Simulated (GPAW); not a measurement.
# SnTe (Fm-3m) in GPAW: a series of runs, part 2 of 2

GPAW 26.7.0. The steps go on from the part before.

## (4) Relaxation of cell and atoms, PBEsol+D3(BJ)+ATM

The input, run.py:

```python
from ase import Atoms
from ase.calculators.mixing import SumCalculator
from ase.filters import FrechetCellFilter
from ase.io import write
from ase.optimize import BFGS
from dftd3.ase import DFTD3
from gpaw import GPAW, PW, setup_paths

setup_paths.insert(0, '.')

atoms = Atoms(['Te', 'Sn'],
              cell=[[0.0, 3.15085, 3.15085],
                    [3.15085, 0.0, 3.15085],
                    [3.15085, 3.15085, 0.0]],
              scaled_positions=[[0.5, 0.5, 0.5],
                                [0.0, 0.0, 0.0]],
              pbc=True)

calc = GPAW(mode=PW(600),
            xc='PBEsol',
            kpts={'size': (7, 7, 7), 'gamma': True},
            occupations={'name': 'fermi-dirac', 'width': 0.05},
            nbands=19,
            convergence={'density': 1e-05, 'forces': 0.0001},
            maxiter=150,
            txt='gpaw.txt')
atoms.calc = SumCalculator([calc, DFTD3(damping='d3bj', params_tweaks=dict(method='pbesol', atm=True))])
opt = BFGS(FrechetCellFilter(atoms), trajectory='relax.traj', logfile='-')
done = opt.run(fmax=0.02, steps=60)
calc.write('gs.gpw')
write('result.traj', atoms)
print('Converged:', done)
print('Cell:', atoms.cell.cellpar().round(4))
print('Volume:', round(atoms.get_volume(), 4))
print(atoms.get_scaled_positions().round(5))
```

Potentials or basis: PAW data sets generated in the run's folder for this functional, pw.

Command:

```bash
$ gpaw-setup -f PBEsol Sn Te
$ OMP_NUM_THREADS=1 python run.py
```

gpaw.txt:

```text
__  _  _
 | _ |_)|_||  |
 |__||  | ||/\| - 26.7.0

Input parameters:
  mode=PW(ecut=600.0),
  convergence={'density': 1e-05, 'forces': 0.0001},
  kpts=MonkhorstPack(size=(7, 7, 7), gamma=True),
  maxiter=150,
  nbands=19,
  occupations=Occupations(name='fermi-dirac', width=0.05),
  xc=XC(name='PBEsol')

Diagonalizing LCAO Hamiltonian
Converting LCAO to pw mode

                 Te

       Sn

Atoms  # Å, Bohr magnetons
|   | symbol |        x |        y |        z |    initial magnetic moments |
|---|--------|----------|----------|----------|-----------------------------|
| 0 |     Te | 3.150850 | 3.150850 | 3.150850 | ( 0.0000,  0.0000,  0.0000) |
| 1 |     Sn | 0.000000 | 0.000000 | 0.000000 | ( 0.0000,  0.0000,  0.0000) |

Unit cell  # Å
| periodic |        x |        y |        z |  lengths |    angles |
|----------|----------|----------|----------|----------|-----------|
|      yes | 0.000000 | 3.150850 | 3.150850 | 4.455975 | 60.000000 |
|      yes | 3.150850 | 0.000000 | 3.150850 | 4.455975 | 60.000000 |
|      yes | 3.150850 | 3.150850 | 0.000000 | 4.455975 | 60.000000 |

Number of symmetries: 48
Symmetry operations  # r_c * U_cc + t_c -> r_c
|    | kind |            matrix            |
|----|------|------------------------------|
|  0 |  σ   |  1, 0, 0,  1, 0,-1,  1,-1, 0 |
|  1 |  C2  |  1, 0, 0,  1,-1, 0,  1, 0,-1 |
[... 559 lines left out ...]
|  6 |  σ   |  1, 0,-1,  0, 1,-1,  0, 0,-1 |
|  7 |  C3  |  1, 0,-1,  0, 0,-1,  0, 1,-1 |
|  8 |  S6  |  1,-1, 0,  1, 0, 0,  1, 0,-1 |
[... 233 lines left out ...]
Stress tensor  # eV/Ang^3
|         x |         y |         z |
|-----------|-----------|-----------|
| -0.013678 | -0.000000 | -0.000000 |
| -0.000000 | -0.013678 | -0.000000 |
| -0.000000 | -0.000000 | -0.013678 |

Forces  # eV/Ang
|        x |        y |        z |
|----------|----------|----------|
| -0.00000 | -0.00000 | -0.00000 |  # Te   0
|  0.00000 | -0.00000 |  0.00000 |  # Sn   1

Interpolating wave functions to new cell

                Te

       Sn

Atoms  # Å, Bohr magnetons
|   | symbol |        x |        y |         z |    initial magnetic moments |
|---|--------|----------|----------|-----------|-----------------------------|
| 0 |     Te | 3.095619 | 3.095619 |  3.095619 | ( 0.0000,  0.0000,  0.0000) |
| 1 |     Sn | 0.000000 | 0.000000 | -0.000000 | ( 0.0000,  0.0000,  0.0000) |

Unit cell  # Å
| periodic |         x |         y |        z |  lengths |    angles |
|----------|-----------|-----------|----------|----------|-----------|
|      yes | -0.000000 |  3.095619 | 3.095619 | 4.377867 | 60.000000 |
|      yes |  3.095619 | -0.000000 | 3.095619 | 4.377867 | 60.000000 |
|      yes |  3.095619 |  3.095619 | 0.000000 | 4.377867 | 60.000000 |

Number of symmetries: 48
Symmetry operations  # r_c * U_cc + t_c -> r_c
|    | kind |            matrix            |
|----|------|------------------------------|
|  0 |  σ   |  1, 0, 0,  1, 0,-1,  1,-1, 0 |
|  1 |  C2  |  1, 0, 0,  1,-1, 0,  1, 0,-1 |
|  2 |  E   |  1, 0, 0,  0, 1, 0,  0, 0, 1 |
|  3 |  σ   |  1, 0, 0,  0, 0, 1,  0, 1, 0 |
|  4 |  C4  |  1, 0,-1,  1, 0, 0,  1,-1, 0 |
|  5 |  S6  |  1, 0,-1,  1,-1, 0,  1, 0, 0 |
|  6 |  σ   |  1, 0,-1,  0, 1,-1,  0, 0,-1 |
|  7 |  C3  |  1, 0,-1,  0, 0,-1,  0, 1,-1 |
|  8 |  S6  |  1,-1, 0,  1, 0, 0,  1, 0,-1 |
[... 231 lines left out ...]
Stress tensor  # eV/Ang^3
|         x |         y |         z |
|-----------|-----------|-----------|
| -0.012481 | -0.000000 | -0.000000 |
| -0.000000 | -0.012481 | -0.000000 |
| -0.000000 | -0.000000 | -0.012481 |

Forces  # eV/Ang
|        x |        y |        z |
|----------|----------|----------|
| -0.00000 |  0.00000 |  0.00000 |  # Te   0
|  0.00000 | -0.00000 | -0.00000 |  # Sn   1

# Writing to gs.gpw (mode='')
```

stdout:

```text
Step          Energy          fmax
BFGS:    0       -9.347849        0.480103
BFGS:    1       -9.356785        0.392590
BFGS:    2       -9.373642        0.031097
BFGS:    3       -9.373757        0.001803
Converged: True
Cell: [ 4.3779  4.3779  4.3779 60.     60.     60.    ]
Volume: 59.3298
[[0.5 0.5 0.5]
 [0.  0.  0. ]]
```

What came out:

| Item | Value |
| --- | --- |
| Free energy | -9.3738 eV |
| Relaxed volume | 29.66 Å³/atom |
| Relaxed cell | a = 4.378 Å, b = 4.378 Å, c = 4.378 Å, α = 60.00°, β = 60.00°, γ = 60.00° |
| Space group after relaxing (to 0.05 Å) | Fm-3m (No. 225) |
| Energy gained by relaxing | 13.0 meV/atom |
| Ionic steps | 4 |
| Pressure after relaxing | 0.0 GPa |
| Dispersion energy per atom | -0.389 eV |

The path:
```tsv
step	energy change (eV)	largest force (eV/Å)	pressure (GPa)	volume (Å³)
1	0.0000	0.0000	-2.46	62.56
2	-0.0089	0.0000	-2.03	61.92
3	-0.0258	0.0000	0.17	59.13
4	-0.0259	0.0000	-0.01	59.33
```

Final structure:
```xyz
2
Lattice="0.0000 3.0956 3.0956 3.0956 0.0000 3.0956 3.0956 3.0956 0.0000" Properties=species:S:1:pos:R:3 pbc="T T T"
Te    3.0956    3.0956    3.0956
Sn    0.0000    0.0000    0.0000
```

Levels at points of the mesh, in eV from the Fermi level:
```csv
k point,band 6,band 7,band 8,band 9,band 10,band 11,band 12,band 13,band 14,band 15
"(0.00, 0.00, 0.00)",-13.26,-4.52,-2.33,-2.33,-2.33,3.39,3.39,3.39,4.61,4.61
```

Caveat: this odd mesh misses L, where the gap lies, so gap, dielectric constants and Born charges aren't listed; the real-space grid changes only in steps as the cell moves. The run has no spin-orbit coupling, so splittings on Te are missing.

## (5) Relaxation of cell and atoms, PBEsol+D4

run.py: that of step 4 with these lines changed.

```diff
@@ -5,3 +5,3 @@
 from ase.optimize import BFGS
-from dftd3.ase import DFTD3
+from dftd4.ase import DFTD4
 from gpaw import GPAW, PW, setup_paths
@@ -26,3 +26,3 @@
             txt='gpaw.txt')
-atoms.calc = SumCalculator([calc, DFTD3(damping='d3bj', params_tweaks=dict(method='pbesol', atm=True))])
+atoms.calc = SumCalculator([calc, DFTD4(method='pbesol')])
 opt = BFGS(FrechetCellFilter(atoms), trajectory='relax.traj', logfile='-')
```

Command:

```bash
$ gpaw-setup -f PBEsol Sn Te
$ OMP_NUM_THREADS=1 python run.py
```

It converged, with:

* Free energy: -9.1298 eV
* Relaxed volume: 29.98 Å³/atom
* Relaxed cell: a = 4.394 Å, b = 4.394 Å, c = 4.394 Å, α = 60.00°, β = 60.00°, γ = 60.00°
* Space group after relaxing (to 0.05 Å): Fm-3m (No. 225)
* Energy gained by relaxing: 7.4 meV/atom
* Ionic steps: 3
* Pressure after relaxing: 0.1 GPa
* Dispersion energy per atom: -0.263 eV

Step by step:
| step | energy change (eV) | largest force (eV/Å) | pressure (GPa) | volume (Å³) |
| --- | --- | --- | --- | --- |
| 1 | 0.0000 | 0.0000 | -1.87 | 62.56 |
| 2 | -0.0051 | 0.0000 | -1.53 | 62.08 |
| 3 | -0.0148 | 0.0000 | 0.09 | 59.97 |

Final structure:
```
Te Sn
1.0
     0.00000    3.10671    3.10671
     3.10671    0.00000    3.10671
     3.10671    3.10671    0.00000
Te Sn
1 1
Direct
  0.50000 0.50000 0.50000
  0.00000 0.00000 0.00000
```

Levels at points of the mesh, in eV from the Fermi level:
```
           k point  band 6  band 7  band 8  band 9  band 10  band 11  band 12  band 13  band 14  band 15
(0.00, 0.00, 0.00)  -13.18   -4.57   -2.31   -2.31    -2.31     3.37     3.37     3.37     4.62     4.62
```

Caveat: this odd mesh misses L, where the gap lies, so gap, dielectric constants and Born charges aren't listed; the real-space grid changes only in steps as the cell moves. Spin-orbit coupling is left out, which matters for the levels of Te.

## (6) The runs side by side

```tsv
level	pressure (GPa)	relaxed volume (Å³/atom)
PBEsol+D3	0.1	30.24
PBEsol+D3(BJ)	0.0	29.55
PBEsol+D3(BJ)+ATM	0.0	29.66
PBEsol+D4	0.1	29.98
```

Alike in all rows: task relaxation of cell and atoms; potentials or basis PAW data sets generated in the run's folder for this functional, pw; no spin polarisation; cell relaxed; k mesh 7 × 7 × 7; cutoff (eV) 600; smearing fermi-dirac 0.05 eV.

Caveats: the real-space grid changes only in steps as the cell moves.

Total energies depend on the potentials used, so only differences within one code and one set of settings carry meaning.
